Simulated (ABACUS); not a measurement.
GeSe under changes of volume

One of the cells (22.151 Å³/atom); the others are scaled copies at fixed shape and fractional positions:

```xyz
2
Lattice="0.0000 2.8085 2.8085 2.8085 0.0000 2.8085 2.8085 2.8085 0.0000" Properties=species:S:1:pos:R:3 pbc="T T T"
Se    2.8085    2.8085    2.8085
Ge    0.0000    0.0000    0.0000
```

Measurements of this composition are mostly on another form, of space group No. 62.

| Item | Value |
| --- | --- |
| Program | ABACUS 3.10.1 |
| Functional | PBE |
| Potentials or basis | PseudoDojo NC SR 0.4.1 PBE standard |
| Cutoff | 1361 eV |
| Density cutoff | 5442 eV |
| Basis | DZP LCAO (the cutoffs set its grid) |
| k mesh | 8 × 8 × 8 |
| Occupations | fermi-dirac, width 0.05 eV |
| Spin | no spin polarisation |

```csv
volume (Å³/atom),energy over the lowest point (meV/atom),pressure (GPa),gap on the mesh (eV)
20.822,41.50,6.8,0.24
21.265,25.09,5.1,0.17
21.708,13.26,3.6,0.10
22.151,5.33,2.2,0.03
22.594,1.08,1.0,0.03
23.037,0.00,-0.2,0.09
23.481,?,?,?
```

Question: What does the run at 23.481 Å³/atom give?

Answer: Energy over the lowest point 1.69 meV/atom; pressure -1.2 GPa; gap on the mesh 0.14 eV.

Worked out: A Birch-Murnaghan fit of order 3 (a polynomial in V^(-2/3)) to the other rows has its minimum at 22.97 Å³/atom with B0 = V·E''(V) = 55 GPa and B' = 4.8. It gives 1.80 meV/atom at 23.481 Å³/atom, against the run's 1.69, and -dE/dV = -1.1 GPa, against -1.2.

Energies are extrapolated to zero smearing.

Caveats: the atomic orbitals were generated for these runs and aren't a published set; the basis of atomic orbitals isn't converged, which shifts pressures, moduli and gaps.

A mesh can miss the band edges. Spin-orbit coupling on Ge, Se is left out.

Run times: 7 timed runs behind this (PBE equation of state; inputs of 2 atoms) needed 2.9 to 3.7 s of wall time each (median 3.1 s), on 4 MPI ranks of AMD EPYC 7B13 (Zen 3). Launch command: `OMP_NUM_THREADS=1 mpirun -np 4 abacus > log`. The hosts were shared with other jobs.
